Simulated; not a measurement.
YZr (P-6m2); total moment held at 2.4 μB.

```
CELL_PARAMETERS angstrom
3.42358 0.00000 0.00000
-1.71179 2.96491 0.00000
0.00000 0.00000 5.40259
ATOMIC_POSITIONS crystal
Y 0.66667 0.33333 0.50000
Zr 0.33333 0.66667 0.00000
```

The geometry is a structure from the Materials Project, held fixed and not relaxed.

Functional, mesh and filling: PBE, 11×11×6 k mesh, Fermi–Dirac smearing of 0.08 eV. LAPW is all-electron LAPW. Site moments are integrated in spheres about the atoms. Start moments (μB): Y1 1.2, Zr2 1.2.

The self-consistent cycle went as follows.

```tsv
iteration	Harris–Foulkes energy less the last (meV)	density residual (eV)	M (μB)	∫|m| (μB)
1	21.233	6.4e-02	2.4000	2.4005
2	35.303	6.7e-02	2.4000	2.4004
3	15.662	2.1e-02	2.4000	2.4003
4	1.878	8.5e-03	2.4000	2.4003
5	0.233	7.6e-04	2.4000	2.4003
6	-0.024	1.3e-04	2.4000	2.4003
7	-0.003	2.1e-05	2.4000	2.4003
8	0.000	2.3e-06	2.4000	2.4003
9	0.000	1.2e-07	2.4000	2.4003
10	0.000	1.6e-08	2.4000	2.4003
```

Site moments (μB): Y1 0.61, Zr2 1.31. Cell moment 2.40 μB.

The runs typed with the search for lower states off end where their start leads. These are results for the start and cell typed. The real compound can order otherwise, in a larger cell, or not at all, since semilocal functionals at zero temperature often overstate magnetism.

Time and hardware: the run behind this (2 atoms in its input) took 28 s on one thread of Intel Xeon 6975P-C (Granite Rapids), with a peak memory of 0.55 GiB. Launch command: `dft run input.yaml --threads 1 --pin off --max-ram 3072MiB --backend cpu --events-out ev --progress --plain --runs-dir out`. The host was shared, and the program was a development build.
